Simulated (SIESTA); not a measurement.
The system is LaP.

```
CELL_PARAMETERS angstrom
0.00000 3.01250 3.01250
3.01250 0.00000 3.01250
3.01250 3.01250 0.00000
ATOMIC_POSITIONS crystal
La 0.00000 0.00000 0.00000
P 0.50000 0.50000 0.50000
```

Base run:

- Program: SIESTA 5.4.2
- Functional: BLYP
- Potentials or basis: PseudoDojo 0.4 standard (PBE files)
- Basis: DZP (energy shift 0.003 Ry; two zetas on semicore shells)
- Grid cutoff: 800 Ry
- Energy shift: 0.003 Ry
- k mesh: 8 × 8 × 8
- Occupations: fermi-dirac, width 0.05 eV
- Spin: no spin polarisation

Its results: band gap on the k mesh none (metal or under the smearing width); pressure 6.2 GPa.

Question: The run is repeated on the same cell with these changes: functional from BLYP to AM05; potentials or basis from PseudoDojo 0.4 standard (PBE files) to PseudoDojo 0.4 standard (PBEsol files). What comes out?

Answer: Band gap on the k mesh none (metal or under the smearing width); pressure -0.3 GPa.

Caveats: the potentials were made for another functional, which shifts forces and pressure; spin-orbit coupling is left out, which moves the levels of the heavy elements; the basis of atomic orbitals isn't converged, which shifts pressures, moduli and gaps.

Wall-clock times with 2 atoms in the input: BLYP band structure, 94 s; AM05 band structure, 98 s. They ran on one thread of AMD EPYC 7R43 (Zen 3). Launch command of the longer: `siesta LaP.fdf > LaP.out 2>&1`. This isn't a like-for-like benchmark. The hosts were shared with other jobs, which can slow a run.
